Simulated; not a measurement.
TeO₂: the gap from level to level

A database entry relaxed whole under r2SCAN at zero pressure (P4_12_12, No. 92):

```xyz
12
Lattice="4.8453 0.0000 0.0000 0.0000 4.8453 0.0000 0.0000 0.0000 7.7085" Properties=species:S:1:pos:R:3 pbc="T T T"
Te    0.1468    0.1468    0.0000
Te    2.2758    2.5695    1.9271
Te    4.6985    4.6985    3.8542
Te    2.5695    2.2758    5.7814
O     0.6731    1.2716    1.4141
O     1.1511    3.0958    3.3412
O     4.1722    3.5737    5.2683
O     3.6942    1.7495    7.1955
O     3.0958    1.1511    4.3673
O     3.5737    4.1722    2.4401
O     1.7495    3.6942    0.5130
O     1.2716    0.6731    6.2944
```

Its volume is 15.08 Å³ an atom, +3.2 % against the entry's 14.62, which is old or was flagged in a check.

Single points on this cell with plane-wave PAW DFT (r2SCAN 500 eV, hybrids 420 eV; fermi-dirac occupations of width 0.020 eV; no moments): r2SCAN on a 6×6×4 Γ-centred mesh; r2SCAN with spin-orbit coupling on a 4×4×4 Γ-centred mesh; HSE06 on a 4×4×4 Γ-centred mesh; PBE0 on a 4×4×4 Γ-centred mesh.

Problem. How do gap, pressure and charges move from level to level?

Solution. The runs give:

```
                          level               gap (eV), or kind  pressure (GPa)  Bader charge of Te (e)  Bader charge of O (e)
                         r2SCAN                            3.45             0.0                   +2.47                  -1.24
r2SCAN with spin-orbit coupling                            3.36             0.1                   +2.47                  -1.23
                          HSE06  its mesh misses the band edges            -1.4                   +2.51                  -1.25
                           PBE0  its mesh misses the band edges            -1.5                   +2.51                  -1.26
```

Under r2SCAN the gap is 3.45 eV, over mesh and band path. Spin-orbit coupling moves the r2SCAN gap by -0.09 eV. The charge on Te goes from +2.47 to +2.51 e under HSE06.

Caveats: the relaxation kept the start's symmetry; hybrid pressures are good to a few tenths of a GPa; pressure is positive in compression.

Cost: 5 timed runs behind this (inputs of 12 atoms) took 70 s to 4.9 min of wall time each (median 2 min), on 4 threads of Arm Neoverse V2. Launch command: `dft run input.yaml --threads 4 --pin off --max-ram 10240MiB --backend cpu --events-out ev --progress --plain --runs-dir out`. The hosts were shared, and the program was a development build.
